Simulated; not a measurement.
A crystal relaxed with r2SCAN has space group Pnma (No. 62) and a = 8.783 Å, b = 5.110 Å, c = 10.146 Å.

```json
{"atom": "Xx", "site": "4c", "x": "0.7292", "y": "0.2500", "z": "0.3757"}
{"atom": "I", "site": "4c", "x": "0.4718", "y": "0.2500", "z": "0.8305"}
{"atom": "Br", "site": "4c", "x": "0.8564", "y": "0.2500", "z": "0.0663"}
```

The r2SCAN gap is direct at Γ: 3.98 eV. The PBE gap is direct at Γ: 3.52 eV. Meshes: r2SCAN 4×6×4, PBE 4×6×4.

Problem. Which element is Xx?
A. Ba
B. Sr
C. Mg
D. Be

Solution. A. Xx is Ba: BaIBr (Pnma) from a database structure. Ba has 4 Br at 3.29–3.33 Å and 5 I at 3.66–3.74 Å; I has 5 Ba at 3.66–3.74 Å; Br has 4 Ba at 3.29–3.33 Å.

Calculated for a static, non-magnetic cell.

No spin-orbit coupling is included; it can move band edges with weight on the heavy atoms by tenths of an eV.

Run times: 5 timed runs behind this (inputs of 12 atoms) took 38 s to 1.8 min of wall time each (median 56 s), on 4 threads of Intel Xeon Platinum 8259CL (Skylake/Cascade Lake). The hosts were shared with other jobs. The program was a development build.
